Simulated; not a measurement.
RbCl:

```
Rb Cl
1.0
     3.93597    0.00000    0.00000
     0.00000    3.93597    0.00000
     0.00000    0.00000    3.93597
Rb Cl
1 1
Direct
  0.00000 0.00000 0.00000
  0.50000 0.50000 0.50000
```

Measurements of this composition are mostly on another form, of space group No. 225.

Program: an electronic-structure code. Alike in all runs: cell as given; cutoff (eV) 420.

**Question.** Order these runs on this cell by their band gap on the k mesh, lowest first.
A. level HSE06; potentials or basis built-in PAW; spin off; k mesh 4 × 4 × 4; smearing fermi-dirac 0.1 eV
B. level BLYP+D3(BJ)-ATM; potentials or basis built-in PAW polarizable; spin off; k mesh 7 × 7 × 7; smearing fermi-dirac 0.01 eV
C. level revPBE0; potentials or basis built-in PAW; spin SOC, no magnetisation; k mesh 4 × 4 × 4; smearing gaussian 0.02 eV

**Answer.** B (5.02 eV), A (6.31 eV), C (7.26 eV).

Caveats: odd divisions of the mesh miss points on the zone boundary, where band edges often lie, so the gap on the mesh can be too wide (some runs).

A k mesh can miss the band edges, odd and even meshes differently.

Timing: 3 timed runs behind this (inputs of 2 atoms) needed 1.2 to 64 s of wall time each, on one thread of Intel Xeon at 2.6 GHz (Ice Lake). Launch command: `dft run input.yaml --threads 1 --pin off --max-ram 2560MiB --backend cpu --events-out ev --progress --plain --runs-dir out`. The hosts were shared, and the program was a development build.
